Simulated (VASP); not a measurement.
Wanted: the native input for a VASP 6.6.1 run.

```yaml
Task: single point
Functional: PBEsol
Potentials_or_basis: VASP PAW PBE potentials, release 64 (Pt, Te)
Cutoff: 520 eV
k_mesh: 7 × 7 × 4
Occupations: gaussian, width 0.05 eV
Spin: collinear spin, ferromagnetic start
Starting_moments: "[0.5, 0.5, 0.0, 0.0, 0.0, 0.0] μB"
Hubbard_terms: Pt d U = 2 eV
Further_INCAR_settings: ALGO = Normal; EDIFF = 1e-06; NBANDS = 35
```

The structure of Te2Pt lies in POSCAR:

```
Te2Pt
1.0
    4.0179994500      0.0000000000      0.0000000000
   -2.0089997300      3.4796896000      5.2119993300
    0.0000000000      0.0000000000     10.4239986600
Pt Te
2 4
Direct
    0.0000000000      0.0000000000      0.0000000000
    0.0000000000      0.0000000000      0.5000000000
    0.3333333333      0.6666666667      0.7916666667
    0.6666666667      0.3333333333      0.2083333334
    0.3333333333      0.6666666667      0.2916666666
    0.6666666667      0.3333333333      0.7083333334
```

One way to write it, as run:

INCAR

```
SYSTEM = Te2Pt
PREC = Accurate
ENCUT = 520
EDIFF = 1E-6
ISMEAR = 0
SIGMA = 0.05
LREAL = .FALSE.
LASPH = .TRUE.
NELM = 60
ALGO = Normal
ISIF = 2
LWAVE = .FALSE.
LCHARG = .TRUE.
ISPIN = 2
MAGMOM = 0.5 0.5 0 0 0 0
LORBIT = 11
LMAXMIX = 4
LDAU = .TRUE.
LDAUTYPE = 2
LDAUL = 2 -1
LDAUU = 2 0
LDAUJ = 0 0
LDAUPRINT = 1
GGA = PS
LELF = .TRUE.
LVHAR = .TRUE.
NBANDS = 35
```

KPOINTS

```
regular mesh
0
G
  7 7 4
  0 0 0
```

Potentials or basis: VASP PAW PBE potentials, release 64 (Pt, Te).

Launch:

```sh
$ cat potpaw_PBE.64/Pt/POTCAR potpaw_PBE.64/Te/POTCAR > POTCAR
$ mpirun -np 1 vasp_std > vasp.out
```

It gave:

```yaml
Pressure: 2.2 GPa
Largest_force: 0.588 eV/Å
Band_gap_on_the_k_mesh: none (metal or under the smearing width)
Net_moment: 0.00 μB per cell
Valence_electrons_inside_the_program's_atomic_spheres: Pt 9.62; Te 3.34
```

Caveat: the PAW data sets were made with another functional, which shifts forces and pressure a little; the U is typed as a test and isn't derived for this compound.

Run time: 15 min on 1 thread of Intel(R) Xeon(R) Platinum 8375C CPU @ 2.90GHz (Ice Lake), with other jobs on the host, peak memory 0.71 GiB.
